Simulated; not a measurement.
## Na2Te: the effect of functional

The system is Na2Te.

```
Te Na
1.0
     0.00000    3.65700    3.65700
     3.65700    0.00000    3.65700
     3.65700    3.65700    0.00000
Te Na
1 2
Direct
  0.00000 0.00000 0.00000
  0.75000 0.75000 0.75000
  0.25000 0.25000 0.25000
```

Alike in all runs:

```yaml
Program: an electronic-structure code
Task: band structure
Potentials_or_basis: all-electron LAPW, scalar-relativistic
Basis_error_allowed: 0.002 eV/atom
k_mesh: 6 × 6 × 6
Occupations: fermi-dirac, width 0.05 eV
Spin: no spin polarisation
```

| functional | cutoff | gap on the mesh (eV) | pressure (GPa) |
| --- | --- | --- | --- |
| LDA | 132 eV (chosen from the basis error) | ? | ? |
| PBEsol | 131 eV (chosen from the basis error) | 1.95 | -0.5 |
| r2SCAN | 131 eV (chosen from the basis error) | 2.63 | -0.3 |

Q: What does the run with functional LDA give?

A: gap on the mesh 1.84 eV; pressure -1.6 GPa.

Caveats: spin-orbit coupling is left out, which moves the levels of the heavy elements.

Wall time of the runs with 3 atoms in the input: LDA band structure, 4.2 s; PBEsol band structure, 4.3 s; r2SCAN band structure, 5.1 s. They ran on 2 threads of Arm Neoverse V1. This isn't a like-for-like benchmark. The hosts were shared, and the program was a development build.
